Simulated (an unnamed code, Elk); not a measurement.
# Density of states of LiAg

```
CELL_PARAMETERS angstrom
3.16800 0.00000 0.00000
0.00000 3.16800 0.00000
0.00000 0.00000 3.16800
ATOMIC_POSITIONS crystal
Li 0.00000 0.00000 0.00000
Ag 0.50000 0.50000 0.50000
```

The cell is COD entry 9008815, as deposited and not checked against the literature; nothing was relaxed.

Computed with Elk 11.2.3 with local patches, DFT, PBE, all-electron APW+lo, Dirac cores, scalar-relativistic bands.

The runs use a Γ-centred 9×9×9 k mesh, Fermi–Dirac smearing of 0.0544 eV, R·Kmax = 8 on the mean sphere radius, lmax = 10, no spin polarisation; the unnamed code's LAPW agrees with Elk's plain run of this crystal in finding no gap (where the two part, Elk's levels and gaps are left out).

States per eV and cell, averaged over 0.6 eV, from -5.5 to 3.5 eV, with energies (bin centres) from the Fermi level; empty bins are left out. The partial columns, the largest 4 alone, are parts inside the muffin-tin spheres by angular momentum, or the part between the spheres (interstitial), summed over atoms of an element.

```tsv
E (eV)	total	Ag d	interstitial	Ag p	Ag s
-5.3	3.82	2.92	0.65	0.02	0.18
-4.8	6.75	5.73	0.79	0.05	0.12
-4.2	5.78	5.32	0.37	0.02	0.04
-3.6	1.67	1.39	0.17	0.02	0.07
-3.0	0.37	0.11	0.15	0.03	0.07
-2.4	0.48	0.12	0.20	0.04	0.10
-1.9	0.54	0.11	0.23	0.05	0.11
-1.3	0.40	0.06	0.19	0.05	0.08
-0.7	0.37	0.04	0.19	0.06	0.06
-0.1	0.51	0.05	0.27	0.09	0.05
0.5	0.73	0.06	0.40	0.16	0.04
1.0	0.65	0.06	0.36	0.14	0.03
1.6	0.57	0.06	0.31	0.13	0.02
2.2	0.49	0.05	0.27	0.11	0.01
2.8	0.41	0.04	0.22	0.09	0.02
3.3	0.34	0.03	0.17	0.06	0.04
```

Which of the resolved shells contributes most within 0.3 eV of the Fermi level?

Ag p, with 20 % of all states there; Ag d follows with 10 %.

Where is the centre of the filled Ag d states between -15 eV and the top of the filled states?

-4.48 eV from the Fermi level.

Wall time with 2 atoms in the input: unnamed code, 15 s, on one thread (processor not recorded). The unnamed code was a development build.
